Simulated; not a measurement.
## LiPb under changes of volume

One of the cells (22.213 Å³/atom); the others are scaled copies at fixed shape and fractional positions:

```
Pb Li
1.0
     2.49350    1.43962    2.06267
    -2.49350    1.43962    2.06267
     0.00000   -2.87925    2.06267
Pb Li
1 1
Direct
  0.00000 0.00000 0.00000
  0.50000 0.50000 0.50000
```

```yaml
Program: an electronic-structure code
Functional: PBE
Potentials_or_basis: all-electron LAPW, scalar-relativistic
Cutoff: 162 eV (chosen from the basis error)
Basis_error_allowed: 0.0005 eV/atom
k_mesh: 8 × 8 × 8
Occupations: fermi-dirac, width 0.05 eV
Spin: no spin polarisation
```

```tsv
volume (Å³/atom)	energy over the lowest point (meV/atom)	pressure (GPa)
20.880	?	?
21.325	11.08	2.5
21.769	5.27	1.7
22.213	1.64	1.0
22.657	0.00	0.3
23.102	0.15	-0.3
23.546	1.92	-0.9
```

**Question.** What does the run at 20.880 Å³/atom give?

**Answer.** Energy over the lowest point 19.31 meV/atom; pressure 3.5 GPa.

Worked out: A Birch-Murnaghan fit of order 3 (a polynomial in V^(-2/3)) to the other rows has its minimum at 22.84 Å³/atom with B0 = V·E''(V) = 32 GPa and B' = 4.1 at fixed shape and positions, which overstates the stiffness. It gives 19.34 meV/atom at 20.880 Å³/atom, against the run's 19.31, and -dE/dV = 3.4 GPa, against 3.5.

Energies are extrapolated to zero smearing.

Cost: 7 timed runs behind this (PBE single point; inputs of 2 atoms) took 9.3 to 9.5 s of wall time each (median 9.4 s), on one thread of Arm Neoverse V2. Launch command: `dft run input.yaml --threads 1 --pin off --max-ram 3072MiB --backend cpu --events-out ev --progress --plain --runs-dir out`. The hosts were shared, and the program was a development build.
